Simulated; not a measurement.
The system is Ag3Au.

```
Au Ag
1.0
     4.11109    0.00000    0.00000
     0.00000    4.11109    0.00000
     0.00000    0.00000    4.11109
Au Ag
1 3
Direct
  0.00000 0.00000 0.00000
  0.50000 0.50000 0.00000
  0.00000 0.50000 0.50000
  0.50000 0.00000 0.50000
```

The cell comes from a database or a generator and needn't be the stable form of this composition.

```yaml
Program: an electronic-structure code
Task: single point
Functional: PBEsol
Potentials_or_basis: all-electron LAPW, scalar-relativistic
Cutoff: 240 eV (chosen from the basis error)
Basis_error_allowed: 0.001 eV/atom
k_mesh: 7 × 7 × 7
Occupations: fermi-dirac, width 0.05 eV
Spin: no spin polarisation
```

On this cell: pressure -4.7 GPa; largest force zero by symmetry; band gap on the k mesh none (metal or under the smearing width).

The same run follows on a disturbed copy (atoms moved at random, drawn with an rms of 0.05 Å):

```xyz
4
Lattice="4.1111 0.0000 0.0000 0.0000 4.1111 0.0000 0.0000 0.0000 4.1111" Properties=species:S:1:pos:R:3 pbc="T T T"
Au   -0.0134   -0.0464    0.0295
Ag    2.0803    2.0441    0.0410
Ag   -0.0181    2.0147    2.0258
Ag    2.0453   -0.0119    2.0499
```

Problem. What does the disturbed cell give?

Solution. The energy (extrapolated to zero smearing) moves by +5.5 meV/atom; pressure -4.4 GPa; largest force 0.370 eV/Å; band gap on the k mesh none (metal or under the smearing width).

Forces on the atoms (eV/Å):
```
Au   0.115  0.104 -0.262
Ag  -0.203 -0.086 -0.296
Ag   0.130  0.045  0.335
Ag  -0.042 -0.063  0.223
```

Stress tensor (GPa, compression positive):
```
-4.41  0.06  0.10
 0.06 -4.43 -0.03
 0.10 -0.03 -4.46
```

Time and hardware: of two timed runs behind this (PBEsol single point; inputs of 4 atoms), the shorter needed 19 s of wall time and the longer 5.1 min, on 2 threads of Arm Neoverse V1. Launch command: `dft run input.yaml --threads 2 --pin off --max-ram 8192MiB --backend cpu --events-out ev --progress --plain --runs-dir out`. The hosts were shared with other jobs. The program was a development build.
